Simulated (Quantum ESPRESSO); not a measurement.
## WN2: equation of state with PBE

WN2:

```
W N
1.0
     2.91641    0.00000    0.00000
    -1.45821    2.52569    0.00000
     0.00000    0.00000    3.90111
W N
1 2
Direct
  0.66667 0.33333 0.50000
  0.00000 0.00000 0.18175
  0.00000 0.00000 0.81825
```

The cell comes from a database or a generator and needn't be the stable form of this composition.

| Quantity | Value |
| --- | --- |
| Program | Quantum ESPRESSO 7.5 |
| Task | equation of state |
| Functional | PBE |
| Potentials or basis | SSSP 1.3 efficiency PBE |
| Cutoff | 816 eV |
| Density cutoff | 6531 eV |
| k mesh | 10 × 10 × 7 |
| Occupations | fermi-dirac, width 0.05 eV |
| Spin | no spin polarisation |

```
Equilibrium volume                        : 9.68 Å³/atom
Bulk modulus at fixed shape and positions : 364 GPa
Pressure derivative of the bulk modulus   : 4.4
```

Energy against volume, from the lowest point:
```tsv
volume (Å³/atom)	energy (meV/atom)
9.004	60.75
9.195	29.68
9.387	9.94
9.578	0.39
9.770	0.00
9.962	7.81
10.153	23.01
```

All runs of the series together: 4 min on 1 thread of Arm Neoverse V1, on a shared host.

Caveat: the cell was scaled at fixed shape and fractional positions, which overstates the stiffness of a crystal with free parameters, most of all of layers and chains. Spin-orbit coupling is left out, which matters for the levels of W.
